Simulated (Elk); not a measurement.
## Band structure of Sc

```
CELL_PARAMETERS angstrom
-3.08801 3.08801 2.70624
3.08801 -3.08801 2.70624
3.08801 3.08801 -2.70624
ATOMIC_POSITIONS crystal
Sc 0.16373 0.33627 0.50000
Sc 0.66373 0.16373 0.82746
Sc 0.33627 0.83627 0.17254
Sc 0.83627 0.66373 0.50000
```

Atoms are numbered in the order listed.

The cell is the one relaxed in the Materials Project (mp-567308), not relaxed further here; entries there can be hypothetical.

Theory: DFT, PBE, all-electron APW+lo, Dirac cores, scalar-relativistic bands with second-variational spin-orbit coupling in Elk 11.2.3 with local patches.

Sampling and basis: a Γ-centred 7×7×7 k mesh, Fermi–Dirac smearing of 0.0544 eV, R·Kmax = 8 on the mean sphere radius, lmax = 10, no spin polarisation; no run of a second program bears this one out, and levels, gaps and moments can depend on Elk's basis and start; second-variational spin–orbit splittings of p shells run somewhat low.

Points in fractions of the reciprocal vectors of this cell: Γ (0, 0, 0), X (0, 0, 0.5), M (-0.5, 0.5, 0.5), Z (0.442, 0.442, -0.442), Z0 (-0.442, 0.558, 0.442), P (0.25, 0.25, 0.25). The path joins them by straight lines in the order Γ–X–M–Γ–Z–Z0–M–X–P; legs that retrace an earlier one aren't tabulated. Energies are in eV from the Fermi level.

**Question.** List the levels at Γ between -14 and 8 eV.

**Answer.** -4.90 (×2), -0.84 (×2), -0.65 (×2), -0.39 (×2), -0.32 (×2), -0.31 (×2), 0.27 (×2), 0.97 (×2), 0.97 (×2), 1.37 (×2), 1.40 (×2), 1.41 (×2), 2.02 (×2), 2.09 (×2), 2.71 (×2), 2.72 (×2), 2.74 (×2), 3.29 (×2), 3.63 (×2), 3.65 (×2), 3.72 (×2), 6.42 (×2), 6.48 (×2), 6.71 (×2), 6.74 (×2), 7.03 (×2), 7.04 (×2), 7.61 (×2), 7.68 (×2).

**Question.** List the levels at M between -14 and 8 eV.

**Answer.** -1.75 (×2), -1.74 (×2), -1.57 (×2), -1.03 (×2), -0.82 (×2), 0.23 (×2), 0.53 (×2), 0.67 (×2), 0.67 (×2), 0.98 (×2), 1.14 (×2), 1.40 (×2), 1.78 (×2), 1.79 (×2), 2.11 (×2), 2.52 (×2), 3.06 (×2), 3.07 (×2), 3.48 (×2), 3.68 (×2), 3.80 (×2), 3.81 (×2), 4.49 (×4), 4.51 (×2), 6.62 (×2).

**Question.** List the levels at Z between -14 and 8 eV.

**Answer.** -1.72 (×2), -1.69 (×2), -1.68 (×2), -1.07 (×2), -0.81 (×2), 0.28 (×2), 0.45 (×2), 0.67 (×2), 0.67 (×2), 0.97 (×2), 1.26 (×2), 1.46 (×2), 1.75 (×2), 1.76 (×2), 2.01 (×2), 2.65 (×2), 3.04 (×2), 3.06 (×2), 3.38 (×2), 3.69 (×2), 3.84 (×2), 3.85 (×2), 4.48 (×2), 4.49 (×2), 4.59 (×2), 6.87 (×2).

**Question.** What is the band gap?

**Answer.** none: bands cross the Fermi level, a metal.

The Elk run behind this (4 atoms in its input) needed 6.9 min of wall time on one thread (processor not recorded).
